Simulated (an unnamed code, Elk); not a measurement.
KBr (Fm-3m): two all-electron programs compared

```
CELL_PARAMETERS angstrom
0.00000 3.30000 3.30000
3.30000 0.00000 3.30000
3.30000 3.30000 0.00000
ATOMIC_POSITIONS crystal
K 0.00000 0.00000 0.00000
Br 0.50000 0.50000 0.50000
```

Cell and positions are as listed in the database, not relaxed. Both programs use PBEsol, scalar-relativistic bands, a 6×6×6 mesh for the density and a 12×12×12 mesh for the levels. Elk 11.2.3 with local patches: APW+lo, RKmax 7.5, extra and conduction local orbitals on the fine mesh. The unnamed code: LAPW with a basis error target of 1 meV/atom.

Elk gives a gap of 4.298 eV and a least direct gap of 4.298 eV on the mesh. What does the unnamed code give?

4.282 and 4.282 eV: differences of -16 and -16 meV.

How do the interband spectra along x compare, as means of ε₂ over windows of 3 eV (independent particles; Gaussian lines of σ = 0.15 eV in the unnamed code, Lorentzian lines of half width 0.14 eV in Elk)?

| window (eV) | Elk | unnamed code | unnamed code/Elk |
| --- | --- | --- | --- |
| 3 to 6 | 0.51 | 0.44 | 0.86 |
| 6 to 9 | 3.03 | 3.17 | 1.05 |
| 9 to 12 | 2.16 | 2.24 | 1.03 |
| 12 to 15 | 0.91 | 0.92 | 1.01 |
| 15 to 18 | 0.75 | 0.72 | 0.96 |
| 18 to 21 | 1.16 | 1.20 | 1.03 |
| 21 to 24 | 0.99 | 1.00 | 1.01 |

Lorentzian tails move some weight between windows, most of all next to a gap or a strong peak.

How do the band masses at Γ compare (mₑ, negative for holes; Cartesian directions; Elk from fits to levels on short lines; the unnamed code from band slopes)?

```json
{"side": "valence", "direction": "100", "branch from the edge": "3", "Elk": "-0.565", "unnamed code": "-0.562"}
{"side": "valence", "direction": "100", "branch from the edge": "1", "Elk": "-3.71", "unnamed code": "-3.69"}
{"side": "conduction", "direction": "100", "branch from the edge": "1", "Elk": "0.373", "unnamed code": "0.372"}
{"side": "valence", "direction": "110", "branch from the edge": "3", "Elk": "-0.607", "unnamed code": "-0.604"}
{"side": "valence", "direction": "110", "branch from the edge": "2", "Elk": "-2.54", "unnamed code": "-2.53"}
{"side": "conduction", "direction": "110", "branch from the edge": "1", "Elk": "0.373", "unnamed code": "0.372"}
{"side": "valence", "direction": "111", "branch from the edge": "3", "Elk": "-0.623", "unnamed code": "-0.619"}
{"side": "valence", "direction": "111", "branch from the edge": "2", "Elk": "-2.84", "unnamed code": "-2.83"}
{"side": "valence", "direction": "111", "branch from the edge": "1", "Elk": "-2.84", "unnamed code": "-2.83"}
{"side": "conduction", "direction": "111", "branch from the edge": "1", "Elk": "0.373", "unnamed code": "0.372"}
```

Further branches (2) aren't compared: Elk's levels there step or bend so that two fits differ by over 2.5 %, or its lines don't pass them; those are likely the poorer matches.

Limits of these numbers: no spin-orbit coupling on heavy atoms; semilocal gaps are low, and what follows the gap (onsets, screening, light masses) shifts with it; without spin-orbit coupling, bands that meet at the valence top are not the light and heavy holes of experiment.

Time and hardware (inputs of 2 atoms): wall time on one thread of Arm Neoverse V1: PBEsol band structure in the unnamed code, 66 s. The hosts were shared, and the unnamed code was a development build.
